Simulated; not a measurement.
This script drives the program's Python interface.

Script `reaction_bairo3.py`:
```python
'''Reaction energy of BaIrO3 from BaO and IrO2, after relaxing atoms and volume at fixed cell shape.'''

from collections import Counter
from dataclasses import dataclass
import warnings

import dft as az
import numpy as np
from pymatgen.analysis.reaction_calculator import ComputedReaction
from pymatgen.entries.computed_entries import ComputedEntry


@dataclass
class Options:
    xc: str = 'r2SCAN'
    cutoff_ev: int = 550
    kspacing: float = 0.27
    smearing: str = 'fermi_dirac'
    sigma: float = 0.05


settings = Options()

PHASES = {
    'BaIrO3 Pm-3m': (
        [(4.1009, 0.0, 0.0), (0.0, 4.1009, 0.0), (0.0, 0.0, 4.1009)],
        [
            ('Ba', (0.5, 0.5, 0.5)),
            ('Ir', (0.0, 0.0, 0.0)),
            ('O', (0.5, 0.0, 0.0)),
            ('O', (0.0, 0.5, 0.0)),
            ('O', (0.0, 0.0, 0.5)),
        ],
    ),
    'BaO Fm-3m': (
        [(0.0, 2.75, 2.75), (2.75, 0.0, 2.75), (2.75, 2.75, 0.0)],
        [
            ('Ba', (0.0, 0.0, 0.0)),
            ('O', (0.5, 0.5, 0.5)),
        ],
    ),
    'IrO2 P4_2/mnm': (
        [(4.5051, 0.0, 0.0), (0.0, 4.5051, 0.0), (0.0, 0.0, 3.1586)],
        [
            ('Ir', (0.0, 0.0, 0.0)),
            ('Ir', (0.5, 0.5, 0.5)),
            ('O', (0.3077, 0.3077, 0.0)),
            ('O', (0.1923, 0.8077, 0.5)),
            ('O', (0.6923, 0.6923, 0.0)),
            ('O', (0.8077, 0.1923, 0.5)),
        ],
    ),
}
MOMENTS = {'Ir': 0.5}  # parallel starting moments in muB


def build(vectors, sites):
    crystal = az.Crystal(lattice=az.Lattice.of(vectors))
    for symbol, position in sites:
        crystal = crystal.atom(symbol, position)
    return crystal

POLARISED = {'BaIrO3 Pm-3m', 'IrO2 P4_2/mnm'}


def compute(name, crystal):
    calc = (
        crystal.calculation()
        .functional(settings.xc)
        .basis(settings.cutoff_ev)
        .kpoints(spacing=settings.kspacing)
        .occupations(settings.smearing, width=settings.sigma)
        .stress()
    )
    if name in POLARISED:
        calc = calc.spin('collinear')
    calc = calc.relax(force_tolerance=0.02, fix_cell=['shape'])
    return calc.run()


def counts(outcome):
    return Counter(site.symbol for site in outcome.lattice.sites)


def volume_per_atom(outcome):
    return abs(np.linalg.det(outcome.lattice.cell_ang)) / len(outcome.lattice.sites)


def main() -> None:
    warnings.simplefilter('ignore')

    phases = {name: build(*cell) for name, cell in PHASES.items()}
    for name in ['BaIrO3 Pm-3m', 'IrO2 P4_2/mnm']:
        phases[name] = phases[name].moments({e: m for e, m in MOMENTS.items() if e in phases[name].species()})

    done = {name: compute(name, crystal) for name, crystal in phases.items()}

    entry = {name: ComputedEntry(dict(counts(o)), o.report['energy_sigma0_ev']) for name, o in done.items()}
    reaction = ComputedReaction([entry['BaO Fm-3m'], entry['IrO2 P4_2/mnm']], [entry['BaIrO3 Pm-3m']])
    reaction.normalize_to(entry['BaIrO3 Pm-3m'].composition.reduced_composition)
    print(reaction)
    print('energy per formula unit of the product:', round(reaction.calculated_reaction_energy, 4), 'eV')
    for name, o in done.items():
        print(f'  {name:18s} {volume_per_atom(o):7.3f} A^3/atom')


if __name__ == '__main__':
    main()
```

It is started by `python reaction_bairo3.py`. Estimate its wall time and peak memory on 1 thread of Arm Neoverse V2 (shared host).

It took about 5.1 min, with a peak of 0.89 GiB, for 3 runs of the engine.

Output of `python reaction_bairo3.py`:
```text
BaO + IrO2 -> BaIrO3
energy per formula unit of the product: -0.1838 eV
  BaIrO3 Pm-3m        13.097 A^3/atom
  BaO Fm-3m           21.302 A^3/atom
  IrO2 P4_2/mnm       10.619 A^3/atom
```

Reading the output:
- The SCF didn't keep the moments it started from (some shrank, vanished or turned); what is printed is the state reached.
- For the metals among these phases the mesh is modest: differences between phases can be off by up to 40 meV an atom.
- Atoms and volume are relaxed with the cell's shape held, which in cells of lower than cubic symmetry can hide stresses and shift volumes.
- Spin-orbit coupling, which matters for elements this heavy, is left out.
- r2SCAN tends to overestimate the moments of itinerant magnets.
- The cells come from databases of deposited and of computed structures, and not all need be stable phases.
- The reactants and the product are the structures named, not necessarily the lowest of each compound, so sign and change of volume hang on that choice. Magnetic phases start from parallel moments and may not end in their lowest magnetic state. A semilocal functional's error on such energies is often 0.05 to 0.1 eV an atom, and 0.1 to 0.3 eV against gases such as O2 or F2.
- The script silences warnings, which a real study should read.
